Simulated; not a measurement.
How much do the gradients of LaF3 depend on the method?

Cell: a structure deposited in the COD, its atoms then relaxed with PBE in this cell.

Space group P6_322 (No. 182); a = 7.1760, c = 7.3440 Å, γ = 120.00°.

| site | Wyckoff | site symmetry | x | y | z |
| --- | --- | --- | --- | --- | --- |
| La | 6g | .2. | 0.3279 | 0.3279 | 0.0000 |
| F7 | 12i | 1 | 0.3448 | 0.0008 | 0.1659 |
| F19 | 4f | 3.. | 0.3333 | 0.6667 | 0.0018 |
| F23 | 2b | 3.2 | 0.0000 | 0.0000 | 0.2500 |

One atom of each set is listed.

First run. Level of theory: DFT, PBE, plane waves and PAW, scalar-relativistic, 420 eV cutoff, Γ-centred 4×4×3 k-points, Fermi–Dirac smearing 0.02 eV.

| site | V_zz (10²¹ V/m²) | η |
| --- | --- | --- |
| La | 13.05 | 0.26 |
| F7 | 0.84 | 0.73 |
| F19 | -3.02 | 0.00 |
| F23 | 7.58 | 0.00 |

Second run. The same atoms and settings, except that the functional is r2SCAN and the cutoff is 500 eV.

Task: Given the first result, estimate the second.

Result: 

```json
{"site": "La", "V_zz": "13.63", "η": "0.24", "change of V_zz": "+0.58"}
{"site": "F7", "V_zz": "-0.79", "η": "0.74", "change of V_zz": "–"}
{"site": "F19", "V_zz": "-2.55", "η": "0.00", "change of V_zz": "+0.47"}
{"site": "F23", "V_zz": "7.91", "η": "0.00", "change of V_zz": "+0.33"}
```

The largest change of V_zz along a kept axis is on La, from 13.05 to 13.63. In per cent, |V_zz| changes by +4 on La, -16 to +4 on F (all sites that start above 0.5, bar those whose gradient vanishes or changes sign or whose main axis turns by over 40°). On F7 the largest principal value lies along another axis in the second run, so the two V_zz can't be compared directly.

Without spin–orbit coupling (the program notes it for La) the gradients can shift by some per cent, and by up to a factor of two, as the program warns.
For the first run: At this cell the principal stresses reach 5 GPa in size with PBE, which can matter for small gradients.
For the second run: At this cell the principal stresses reach 8 GPa in size with r2SCAN, which can matter for small gradients.

Cost: of two timed runs behind this (inputs of 24 atoms), the shorter needed 69 s of wall time and the longer 3.5 min, on one thread of Intel Xeon Platinum 8488C (Sapphire Rapids). Launch command: `dft run input.yaml --threads 1 --pin off --max-ram 3072MiB --backend cpu --events-out ev --progress --plain --runs-dir out`. The hosts were shared, so the times are rough. The program was a development build.
